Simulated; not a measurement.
# SiC (Moissanite 3C): single point with PBE0

**The experiment to reproduce.**

“Insight into the structural, elastic and electronic properties of a new orthorhombic 6O-SiC polytype”, 2020, pmc:7200658 quotes, for a bulk crystal of SiC: band gap 2.4 eV (indirect).

SiC (Moissanite 3C):

```
CELL_PARAMETERS angstrom
0.00000 2.17900 2.17900
2.17900 0.00000 2.17900
2.17900 2.17900 0.00000
ATOMIC_POSITIONS crystal
Si 0.00000 0.00000 0.00000
C 0.75000 0.75000 0.75000
```

| Quantity | Value |
| --- | --- |
| Program | unnamed code |
| Task | single point |
| Functional | PBE0 |
| Potentials or basis | all-electron PAW datasets made for the crystal |
| Cutoff | 430 eV (chosen from the basis error) |
| k mesh | 8 × 8 × 8 |
| Occupations | fermi-dirac, width 0.05 eV |
| Spin | no spin polarisation |

```yaml
Pressure: -1.6 GPa
Band_gap_on_the_k_mesh: 2.95 eV, indirect (least direct gap 6.45 eV)
```

Levels at points of the mesh, in eV from the valence-band top:
```csv
k point,band 5,band 6,band 7,band 8,band 9
"(0.00, 0.00, 0.00)",-17.04,0.00,0.00,0.00,8.27
"(0.00, 0.00, -0.50)",-13.18,-9.40,-1.16,-1.16,7.37
"(0.00, -0.50, -0.50)",-11.62,-8.59,-3.51,-3.51,2.95
```

Run time: 6.4 min on 1 thread of Intel(R) Xeon(R) Platinum 8259CL CPU @ 2.50GHz (Skylake/Cascade Lake), with other jobs on the host, peak memory 0.85 GiB.

Measured gap of SiC: 2.4 eV (indirect; quoted in “Insight into the structural, elastic and electronic properties of a new orthorhombic 6O-SiC polytype”, 2020, pmc:7200658). This calculation gives 2.95 eV (+0.55 eV). The value is that of PBE0 on a finite k mesh, which can miss the band edges, without temperature or zero-point motion.
